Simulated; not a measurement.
The calculation used an electronic-structure code, DFT PBE, scalar-relativistic, plane waves, PAW. All cells share a 420 eV cutoff and Γ-centred k meshes spaced at most about 0.3 Å⁻¹ (2π included). No spin polarisation.

Each guess is relaxed in cell and atoms at zero pressure, on a coarse mesh first where it starts far from rest and then on a converged one. The steps can't lower the symmetry of the start, but it can rise. Energies are static (0 K, no zero-point motion).

This guess for Si₃N₄ isn't its lowest structure:

```cif
data_structure
_symmetry_space_group_name_H-M 'P-43m'
_symmetry_Int_Tables_number 215
_cell_length_a 4.0415
_cell_length_b 4.0415
_cell_length_c 4.0415
_cell_angle_alpha 90.000
_cell_angle_beta 90.000
_cell_angle_gamma 90.000
_cell_volume 66.01
loop_
_atom_site_label
_atom_site_type_symbol
_atom_site_symmetry_multiplicity
_atom_site_Wyckoff_symbol
_atom_site_fract_x
_atom_site_fract_y
_atom_site_fract_z
_atom_site_occupancy
Si1 Si 3 d 0.00000 0.00000 0.50000 1
N1 N 4 e 0.24569 0.24569 0.75431 1
```

Q: What does it relax into?

A: P-43m at 9.4 Å³/atom → P-43m at 10.1 Å³/atom. Conventional cell: a = 4.131 Å. Si has 4 N at 1.77 Å; around N lie 3 Si at 1.77 Å.

```yaml
crystal:
  lattice:
    - [4.13078, 0.00000, 0.00000]
    - [0.00000, 4.13078, 0.00000]
    - [0.00000, 0.00000, 4.13078]
  atoms:
    - { symbol: Si, position: [0.00000, 0.00000, 0.50000] }
    - { symbol: Si, position: [0.50000, 0.00000, 0.00000] }
    - { symbol: Si, position: [0.00000, 0.50000, 0.00000] }
    - { symbol: N, position: [0.23952, 0.23952, 0.76048] }
    - { symbol: N, position: [0.76048, 0.76048, 0.76048] }
    - { symbol: N, position: [0.23952, 0.76048, 0.23952] }
    - { symbol: N, position: [0.76048, 0.23952, 0.23952] }
```

Q: How far does this end lie above the lowest form of Si₃N₄ relaxed in the same way, and what is that form?

A: It lies 243 meV/atom above the lowest of the 6 forms computed, a structure that the Crystallography Open Database (COD) lists. Space group P6_3/m (No. 176), hexagonal, a = 7.664 Å, c = 2.927 Å. Si has 4 N at 1.74–1.75 Å; N on a site of symmetry m is surrounded by 3 Si at 1.75 Å; around N on a site of symmetry -6 lie 3 Si at 1.74 Å. That form has 10.6 Å³/atom and a gap of 4.27 eV on its mesh; the guess's end has 2.73 eV. Counting N atoms around Si (those within 1.25 times the shortest such distance or 1.15 times the sum of covalent radii), the guess's end and the lowest form both have Si 4.

Kohn–Sham gaps at this level usually fall short of measured ones. Some structure types and database cells were kept out of the candidates from the start, so a known form may be missing.
